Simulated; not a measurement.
**Bands of MgTl**

```
Mg Tl
1.0
     3.63780    0.00000    0.00000
     0.00000    3.63780    0.00000
     0.00000    0.00000    3.63780
Mg Tl
1 1
Direct
  0.00000 0.00000 0.00000
  0.50000 0.50000 0.50000
```

Atoms are numbered in the order listed.

The cell is the one relaxed in the Materials Project (mp-11498), not relaxed further here; entries there can be hypothetical.

No spin–orbit coupling, which matters for the heavy atoms here.

Method: DFT, PBE, all-electron LAPW, scalar-relativistic.

The runs use a Γ-centred 11×11×11 k mesh, Fermi–Dirac smearing of 0.08 eV, basis error target 1 meV/atom, no spin polarisation.

Points in fractions of the reciprocal vectors of this cell: Γ (0, 0, 0), X (0, 0.5, 0), M (0.5, 0.5, 0), R (0.5, 0.5, 0.5). The path joins them by straight lines in the order Γ–X–M–Γ–R–X–R–M; legs that retrace an earlier one aren't tabulated. Energies are in eV from the Fermi level.

(1) Is there a gap?

(2) List the levels between -20 and 2 eV at the symmetry points.

## Answers

(1) none: with an odd electron count and no spin polarisation the bands can't all be full, a metal in this set-up (spin order or a larger cell could open a gap).

(2) 
Γ: -11.79 (×2), -11.44 (×3), -9.56
X: -11.75, -11.57 (×2), -11.53, -11.42, -7.34, -4.88
M: -11.79, -11.63, -11.55 (×2), -11.25, -5.44, -2.56 (×2), -0.28
R: -11.74 (×3), -11.24 (×2), -3.63, -0.25 (×3)

Cost: the run behind this (2 atoms in its input) took 22 s (wall time) on one thread (processor not recorded). Command: `dft run input.yaml --threads 1 --pin off --max-ram 2048MiB --backend cpu --events-out ev --progress --plain --runs-dir out`. The program was a development build.
